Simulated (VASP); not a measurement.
# K2Te (Fm-3m) in VASP: further runs

One crystal, K2Te, is run at these levels: PBE; tasks: single point.

Program: VASP 6.6.1. These are calculated values, not measurements. Logs are shortened: lines on timing, memory, paths and dates and some standing lists are left out, and cuts for length are marked.

## Step 1: The crystal as given

Symmetry: Fm-3m, No. 225, cubic system. The conventional cell has a = 8.152 Å, b = 8.152 Å, c = 8.152 Å, α = 90.00°, β = 90.00°, γ = 90.00°. Around K (site symmetry -43m) lie 4 Te at 3.53 Å. Te (site symmetry m-3m) has 8 K at 3.53 Å as nearest neighbours.

## Step 2: Single point, PBE

INCAR

```
SYSTEM = K2Te
  PREC = Accurate
  ENCUT = 520
  EDIFF = 1E-7
  ISMEAR = 0
  SIGMA = 0.1
  LREAL = .FALSE.
  LASPH = .TRUE.
  NELM = 80
  ALGO = Normal
  ISIF = 2
  LWAVE = .FALSE.
  LCHARG = .FALSE.
  GGA = PE
  NBANDS = 19
```

KPOINTS

```
regular mesh
0
G
  4 4 4
  0 0 0
```

POSCAR

```
K2Te
1.0
    0.0000000000      4.0760000000      4.0760000000
    4.0760000000      0.0000000000      4.0760000000
    4.0760000000      4.0760000000      0.0000000000
K Te
2 1
Direct
    0.2500000000      0.2500000000      0.2500000000
    0.7500000000      0.7500000000      0.7500000000
    0.0000000000      0.0000000000      0.0000000000
```

Potentials or basis: VASP PAW PBE potentials, release 64 (K_sv, Te).

The run is started by

```console
cat potpaw_PBE.64/K_sv/POTCAR potpaw_PBE.64/Te/POTCAR > POTCAR
mpirun -np 1 vasp_std > vasp.out
```

OUTCAR:

```text
SYSTEM = K2Te
   PREC = Accurate
   ENCUT = 520
   EDIFF = 1E-7
   ISMEAR = 0
   LREAL = .FALSE.
   LASPH = .TRUE.
   NELM = 80
   ISIF = 2
   GGA = PE

 ion  position               nearest neighbor table
   1  0.250  0.250  0.250-   3 3.53   3 3.53   3 3.53   3 3.53
   2  0.750  0.750  0.750-   3 3.53   3 3.53   3 3.53   3 3.53
   3  0.000  0.000  0.000-   2 3.53   2 3.53   2 3.53   1 3.53   1 3.53   1 3.53   2 3.53   1 3.53

  LATTYP: Found a face centered cubic cell.
 ALAT       =     8.1520000000

  Lattice vectors:

 A1 = (   0.0000000000,   4.0760000000,   4.0760000000)
 A2 = (   4.0760000000,   0.0000000000,   4.0760000000)
 A3 = (   4.0760000000,   4.0760000000,   0.0000000000)

Analysis of symmetry for initial positions (statically):
=====================================================================
 Subroutine PRICEL returns:
 Original cell was already a primitive cell.

 Routine SETGRP: Setting up the symmetry group for a
 face centered cubic supercell.

 Subroutine GETGRP returns: Found 48 space group operations
 (whereof 48 operations were pure point group operations)
 out of a pool of 48 trial point group operations.

The static configuration has the point symmetry O_h .

Analysis of symmetry for dynamics (positions and initial velocities):
=====================================================================
 Subroutine PRICEL returns:
 Original cell was already a primitive cell.

 Routine SETGRP: Setting up the symmetry group for a
 face centered cubic supercell.

 Subroutine GETGRP returns: Found 48 space group operations
 (whereof 48 operations were pure point group operations)
 out of a pool of 48 trial point group operations.

The dynamic configuration has the point symmetry O_h .

 Subroutine INISYM returns: Found 48 space group operations
 (whereof 48 operations are pure point group operations),
 and found     1 'primitive' translations

----------------------------------------------------------------------------------------

                                     Primitive cell

  volume of cell :     135.4355

  direct lattice vectors                    reciprocal lattice vectors
     0.000000000  4.076000000  4.076000000    -0.122669284  0.122669284  0.122669284
     4.076000000  0.000000000  4.076000000     0.122669284 -0.122669284  0.122669284
     4.076000000  4.076000000  0.000000000     0.122669284  0.122669284 -0.122669284

  length of vectors
     5.764334480  5.764334480  5.764334480     0.212469432  0.212469432  0.212469432

  position of ions in fractional coordinates (direct lattice)
     0.250000000  0.250000000  0.250000000
     0.750000000  0.750000000  0.750000000
     0.000000000  0.000000000  0.000000000

  ion indices of the primitive-cell ions
   primitive index   ion index
                 1           1
                 2           2
                 3           3

----------------------------------------------------------------------------------------

 KPOINTS: regular mesh

Automatic generation of k-mesh.
 Grid dimensions read from file:
 generate k-points for:    4    4    4

 Generating k-lattice:

  Cartesian coordinates                     Fractional coordinates (reciprocal lattice)
    -0.030667321  0.030667321  0.030667321     0.250000000  0.000000000  0.000000000
     0.030667321 -0.030667321  0.030667321     0.000000000  0.250000000  0.000000000
     0.030667321  0.030667321 -0.030667321     0.000000000  0.000000000  0.250000000

  Length of vectors
     0.053117358  0.053117358  0.053117358

  Shift w.r.t. Gamma in fractional coordinates (k-lattice)
     0.000000000  0.000000000  0.000000000

 Subroutine IBZKPT returns following result:
 ===========================================

 Found      8 irreducible k-points:

 Following reciprocal coordinates:
            Coordinates               Weight
  0.000000  0.000000  0.000000      1.000000
  0.250000  0.000000  0.000000      8.000000
  0.500000  0.000000  0.000000      4.000000
  0.250000  0.250000  0.000000      6.000000
  0.500000  0.250000  0.000000     24.000000
 -0.250000  0.250000  0.000000     12.000000
  0.500000  0.500000  0.000000      3.000000
 -0.250000  0.500000  0.250000      6.000000
   k-points           NKPTS =      8   k-points in BZ     NKDIM =      8   number of bands    NBANDS=     19
   number of dos      NEDOS =    301   number of ions     NIONS =      3
   total plane-waves  NPLWV = 110592
   dimension x,y,z NGX =    48 NGY =   48 NGZ =   48
   dimension x,y,z NGXF=    96 NGYF=   96 NGZF=   96
   ions per type =               2   1
   NGX,Y,Z   is equivalent  to a cutoff of  13.84, 13.84, 13.84 a.u.
   NGXF,Y,Z  is equivalent  to a cutoff of  27.69, 27.69, 27.69 a.u.
 SYSTEM =  K2Te
   PREC   = accura    normal or accurate (medium, high low for compatibility)
   ISTART =      0    job   : 0-new  1-cont  2-samecut
   ICHARG =      2    charge: 1-file 2-atom 10-const
   ISPIN  =      1    spin polarized calculation?
   LNONCOLLINEAR =      F non collinear calculations
   LSORBIT =      F    spin-orbit coupling
   LASPH  =      T    aspherical Exc in radial PAW
   ENCUT  =  520.0 eV  38.22 Ry    6.18 a.u.  10.72 10.72 10.72*2*pi/ulx,y,z
   NELM   =     80;   NELMIN=  2; NELMDL= -5     # of ELM steps
   EDIFF  = 0.1E-06   stopping-criterion for ELM
   LREAL  =      F    real-space projection
   EDIFFG = 0.1E-05   stopping-criterion for IOM
   NSW    =      0    number of steps for IOM
   IBRION =     -1    ionic relax: 0-MD 1-quasi-New 2-CG
   NFREE  =      0    steps in history (QN), initial steepest desc. (CG)
   ISIF   =      2    stress and relaxation
   ISYM   =      2    0-nonsym 1-usesym 2-fastsym
   POTIM  = 0.5000    time-step for ionic-motion
   TEBEG  =    0.0;   TEEND  =   0.0 temperature during run
   PSTRESS=    0.0 pullay stress
   NELECT =      24.0000    total number of electrons
   NUPDOWN=      -1.0000    fix difference up-down
   EMIN   =  10.00;   EMAX   =-10.00  energy-range for DOS
   EFERMI =   0.00;   METHOD = LEGACY
   ISMEAR =     0;   SIGMA  =   0.10  broadening in eV -4-tet -1-fermi 0-gaus
   EFERMI_NEDOS =   21; number of points for ismear=-14 and -15
   IALGO  =     38    algorithm
   IMIX   =      4    mixing-type and parameters
     AMIX     =   0.40;   BMIX     =  1.00
     AMIX_MAG =   1.60;   BMIX_MAG =  1.00
  volume/ion in A,a.u.               =      45.15       304.65
  Fermi-wavevector in a.u.,A,eV,Ry     =   0.919534  1.737667 11.504305  0.845543
  Thomas-Fermi vector in A             =   2.044738
   LORBIT       =      0    0 simple, 1 ext, 2 COOP (PROOUT), +10 PAW based schemes
   GGA     = PE    functional components
   LHFCALC =     F    Hartree Fock is set to
   AEXX    =    0.0000 exact exchange contribution
   IVDW    =     0    specifies the selected vdW correction
   LEPSILON=     F    determine dielectric tensor
   LRPA    =     F    only Hartree local field effects (RPA)
 non-spin polarized calculation
 Gauss-broadening in eV      SIGMA  =   0.10
  energy-cutoff  :      520.00
  volume of cell :      135.44
 maximum number of plane-waves:      3695
 NGX is ok and might be reduce to    48
   NGX = 21   NGY = 21   NGZ = 21

 number of electron      23.9999999 magnetization

 Free energy of the ion-electron system (eV)
  ---------------------------------------------------
  ext. energy  EPLUGINS =         0.00000000
  ---------------------------------------------------
  free energy    TOTEN  =        -8.32893652 eV

  energy without entropy =       -8.32893652  energy(sigma->0) =       -8.32893652

 E-fermi :   0.3449     XC(G=0):  -6.8518

 val. band max:       -0.1558283550   @ k =   0.5000   0.0000   0.0000
 cond. band min:       2.0488576647   @ k =   0.0000   0.0000   0.0000
 fundamental gap:      2.2046860197
 Fermi energy:         0.3448841766

 k-point     1 :       0.0000    0.0000    0.0000
  band No.  band energies     occupation
      1     -29.6960      2.00000
      2     -29.6697      2.00000
      3     -13.2449      2.00000
      4     -13.2449      2.00000
      5     -13.2449      2.00000
      6     -13.1379      2.00000
      7     -13.1379      2.00000
      8     -13.1379      2.00000
      9      -8.6775      2.00000
     10      -0.2111      2.00000
     11      -0.2111      2.00000
     12      -0.2111      2.00000
     13       2.0489      0.00000
     14       4.8303      0.00000
     15       4.8303      0.00000
     16       6.3690      0.00000
     17       6.3690      0.00000
     18       6.3690      0.00000
     19       6.8783      0.00000

 k-point     2 :       0.2500    0.0000    0.0000
  band No.  band energies     occupation
      1     -29.6920      2.00000
      2     -29.6734      2.00000
      3     -13.2379      2.00000
      4     -13.2307      2.00000
      5     -13.2307      2.00000
      6     -13.1675      2.00000
      7     -13.1548      2.00000
      8     -13.1548      2.00000
      9      -8.6121      2.00000
     10      -0.6258      2.00000
     11      -0.1830      2.00000
     12      -0.1830      2.00000
     13       3.0316      0.00000
     14       4.8095      0.00000
     15       4.8095      0.00000
     16       5.5569      0.00000
     17       6.0949      0.00000
     18       6.3182      0.00000
     19       6.3182      0.00000

 k-point     3 :       0.5000    0.0000    0.0000
  band No.  band energies     occupation
      1     -29.6826      2.00000
      2     -29.6826      2.00000
      3     -13.2271      2.00000
      4     -13.2002      2.00000
      5     -13.1969      2.00000
      6     -13.1969      2.00000
      7     -13.1912      2.00000
      8     -13.1912      2.00000
      9      -8.5475      2.00000
     10      -0.8728      2.00000
     11      -0.1558      2.00000
     12      -0.1558      2.00000
     13       3.8468      0.00000
     14       4.5165      0.00000
     15       4.8492      0.00000
     16       4.8492      0.00000
     17       6.5346      0.00000
     18       6.5346      0.00000
     19       6.7087      0.00000

 k-point     4 :       0.2500    0.2500    0.0000
  band No.  band energies     occupation
      1     -29.6914      2.00000
      2     -29.6739      2.00000
      3     -13.2581      2.00000
      4     -13.2581      2.00000
      5     -13.2311      2.00000
      6     -13.1771      2.00000
      7     -13.1296      2.00000
      8     -13.1296      2.00000
      9      -8.5916      2.00000
     10      -0.6924      2.00000
     11      -0.1936      2.00000
     12      -0.1936      2.00000
     13       3.2484      0.00000
     14       4.3525      0.00000
     15       5.0271      0.00000
     16       5.2339      0.00000
     17       6.6432      0.00000
     18       6.6457      0.00000
     19       6.7205      0.00000

 k-point     5 :       0.5000    0.2500    0.0000
  band No.  band energies     occupation
      1     -29.6856      2.00000
      2     -29.6794      2.00000
      3     -13.2870      2.00000
      4     -13.2519      2.00000
      5     -13.2481      2.00000
      6     -13.1466      2.00000
      7     -13.1422      2.00000
      8     -13.1329      2.00000
      9      -8.5286      2.00000
     10      -0.7810      2.00000
     11      -0.3456      2.00000
     12      -0.1682      2.00000
     13       3.4733      0.00000
     14       4.5110      0.00000
     15       5.1069      0.00000
     16       5.3539      0.00000
     17       6.2297      0.00000
     18       6.2777      0.00000
     19       7.0441      0.00000

 k-point     6 :      -0.2500    0.2500    0.0000
  band No.  band energies     occupation
      1     -29.6870      2.00000
      2     -29.6782      2.00000
      3     -13.2800      2.00000
      4     -13.2206      2.00000
      5     -13.2047      2.00000
      6     -13.1909      2.00000
      7     -13.1835      2.00000
      8     -13.1221      2.00000
      9      -8.5490      2.00000
     10      -0.6951      2.00000
     11      -0.3935      2.00000
     12      -0.1571      2.00000
     13       3.7841      0.00000
     14       4.3891      0.00000
     15       4.9049      0.00000
     16       5.2920      0.00000
     17       5.9734      0.00000
     18       6.0632      0.00000
     19       7.1386      0.00000

 k-point     7 :       0.5000    0.5000    0.0000
  band No.  band energies     occupation
      1     -29.6869      2.00000
      2     -29.6781      2.00000
      3     -13.3208      2.00000
      4     -13.2711      2.00000
      5     -13.2711      2.00000
      6     -13.1213      2.00000
      7     -13.1213      2.00000
      8     -13.1081      2.00000
      9      -8.5091      2.00000
     10      -0.9371      2.00000
     11      -0.1791      2.00000
     12      -0.1791      2.00000
     13       2.9911      0.00000
     14       4.1592      0.00000
     15       5.8742      0.00000
     16       6.2773      0.00000
     17       6.5026      0.00000
     18       6.5026      0.00000
     19       6.9048      0.00000

 k-point     8 :      -0.2500    0.5000    0.2500
  band No.  band energies     occupation
      1     -29.6825      2.00000
      2     -29.6825      2.00000
      3     -13.3109      2.00000
      4     -13.2812      2.00000
      5     -13.1971      2.00000
      6     -13.1971      2.00000
      7     -13.1154      2.00000
      8     -13.1141      2.00000
      9      -8.5088      2.00000
     10      -0.5880      2.00000
     11      -0.5880      2.00000
     12      -0.2062      2.00000
     13       3.2969      0.00000
     14       4.9077      0.00000
     15       4.9077      0.00000
     16       5.4834      0.00000
     17       6.3761      0.00000
     18       6.3761      0.00000
     19       6.9988      0.00000

------------------------ aborting loop because EDIFF is reached ----------------------------------------

  FORCE on cell =-STRESS in cart. coord.  units (eV):
  Direction    XX          YY          ZZ          XY          YZ          ZX
  --------------------------------------------------------------------------------------
  -------------------------------------------------------------------------------------
  Total        0.3649571      0.3649571      0.3649571      0.0000000      0.0000000     -0.0000000
  in kB        4.3173761      4.3173761      4.3173761      0.0000000      0.0000000     -0.0000000
  external PRESSURE =       4.3173761 kB  Pullay stress =       0.0000000 kB

 VOLUME and BASIS-vectors are now :
 -----------------------------------------------------------------------------
  energy-cutoff  :      520.00
  volume of cell :      135.44
      direct lattice vectors                 reciprocal lattice vectors
     0.000000000  4.076000000  4.076000000    -0.122669284  0.122669284  0.122669284
     4.076000000  0.000000000  4.076000000     0.122669284 -0.122669284  0.122669284
     4.076000000  4.076000000  0.000000000     0.122669284  0.122669284 -0.122669284

 POSITION                                       TOTAL-FORCE (eV/Angst)
 -----------------------------------------------------------------------------------
      2.03800      2.03800      2.03800         0.000000     -0.000000     -0.000000
      6.11400      6.11400      6.11400        -0.000000     -0.000000      0.000000
      0.00000      0.00000      0.00000        -0.000000      0.000000      0.000000
 -----------------------------------------------------------------------------------
    total drift:                               -0.000000     -0.000000      0.000000

  FREE ENERGIE OF THE ION-ELECTRON SYSTEM (eV)
  ---------------------------------------------------
  free  energy   TOTEN  =        -8.3289365240 eV

  energy  without entropy=       -8.3289365240  energy(sigma->0) =       -8.32893652
```

Wall time 38 s (1 thread of Intel Xeon Platinum 8259CL at 2.50GHz (Skylake/Cascade Lake), shared host); peak memory 0.32 GiB.

What came out:

```
Free energy            : -8.3289 eV
Pressure               : 0.4 GPa
Band gap on the k mesh : 2.20 eV, indirect (least direct gap 2.26 eV)
```

Caveat: spin-orbit coupling is left out, which moves the levels of the heavy elements.

[end of part 1 of 2]
